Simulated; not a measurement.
Relaxed structure of SF6 on the (001) surface of MoS2, one molecule per 34.4 Å² (the molecule's atoms stand last):

```
CELL_PARAMETERS angstrom
6.30590 0.00000 0.00000
-3.15295 5.46107 0.00000
0.00000 0.00000 23.76493
ATOMIC_POSITIONS crystal
S 0.66667 0.33333 0.33663
S 0.66667 0.83333 0.33663
S 0.16667 0.33333 0.33663
S 0.16667 0.83333 0.33663
Mo 0.33330 0.16677 0.40264
Mo 0.33327 0.66650 0.40264
Mo 0.83347 0.16676 0.40263
Mo 0.83332 0.66662 0.40253
S 0.66685 0.33370 0.46851
S 0.66688 0.83317 0.46849
S 0.16664 0.33330 0.46872
S 0.16635 0.83315 0.46852
S 0.51232 0.00404 0.63683
F 0.74728 0.12463 0.59694
F 0.27750 0.88349 0.67676
F 0.63105 0.24527 0.67467
F 0.39355 0.76281 0.59898
F 0.63939 0.89168 0.67521
F 0.38521 0.11636 0.59845
```

Theory: DFT PBE+D3(BJ), scalar-relativistic, plane waves, PAW. Settings: cutoff 420 eV, Γ-centred mesh 3×3×1 on the computed 19-atom cell, Gaussian smearing of 0.05 eV; no spin polarisation. The cell repeats along c with a dipole correction in the vacuum.

The slab and the molecular layer are also computed alone at these places.

Task: How does the adsorption energy per molecule split into interaction and deformation?

Result: E_ads = -0.261 eV: interaction of the rigid parts -0.220 eV, deformation of the slab +0.004 eV, deformation of the molecule with its lateral interactions -0.045 eV.

Task: How much charge moves across the plane at z = 12.66 Å, midway between slab and molecule?

Result: No net charge (under 0.01 e); half the integral of |Δρ| is 0.01 e.

Task: How does the density difference (whole less rigid parts, positive where electrons gather), summed over the plane, run along c?

Result: (z (Å), Δρ (e/Å)): (6.09, 0.000), (6.24, 0.000), (6.39, 0.000), (6.68, 0.000), (6.83, 0.000), (6.98, 0.000), (7.13, 0.000), (7.43, 0.000), (7.58, 0.000), (7.72, 0.000), (7.87, 0.000), (8.02, 0.000), (8.32, 0.000), (8.47, 0.000), (8.61, 0.000), (8.76, 0.000), (8.91, 0.000), (9.21, 0.000), (9.36, 0.000), (9.51, 0.000), (9.65, 0.000), (9.95, 0.002), (10.10, 0.001), (10.25, 0.001), (10.40, -0.001), (10.55, -0.001), (10.84, -0.001), (10.99, 0.001), (11.14, 0.004), (11.29, 0.006), (11.59, 0.008), (11.73, 0.007), (11.88, 0.004), (12.03, 0.002), (12.18, 0.000), (12.48, -0.003), (12.63, -0.004), (12.77, -0.004), (12.92, -0.004), (13.07, -0.004), (13.37, -0.003), (13.52, -0.003), (13.66, -0.003), (13.81, -0.002), (14.11, 0.001), (14.26, 0.000), (14.41, -0.003), (14.56, -0.004), (14.70, -0.003), (15.00, 0.000), (15.15, 0.001), (15.30, 0.001), (15.45, 0.001), (15.74, 0.001), (15.89, 0.001), (16.04, 0.000), (16.19, 0.000), (16.34, 0.000), (16.64, 0.000), (16.78, 0.000), (16.93, 0.000), (17.08, 0.000), (17.23, 0.000), (17.53, 0.000), (17.68, 0.000), (17.82, 0.000), (17.97, 0.000), (18.27, 0.000), (18.42, 0.000), (18.57, 0.000)

Wall-clock times, where recorded: PBE+D3(BJ) single point (3 runs, 7 to 19 atoms), 3.8 to 19 s each on 4 threads; PBE+D3(BJ) cell relaxation (3 atoms), 31 s on one thread; PBE+D3(BJ) relaxation (5 runs, 7 to 19 atoms), 11 s to 5.7 min each on 4 threads. They ran on various Arm Neoverse and Intel Xeon processors. Launch command of the longest: `dft run input.yaml --threads 4 --pin off --max-ram 10240MiB --backend cpu --events-out ev --progress --plain --runs-dir out`. This isn't a like-for-like benchmark. The hosts were shared, and the program was a development build.
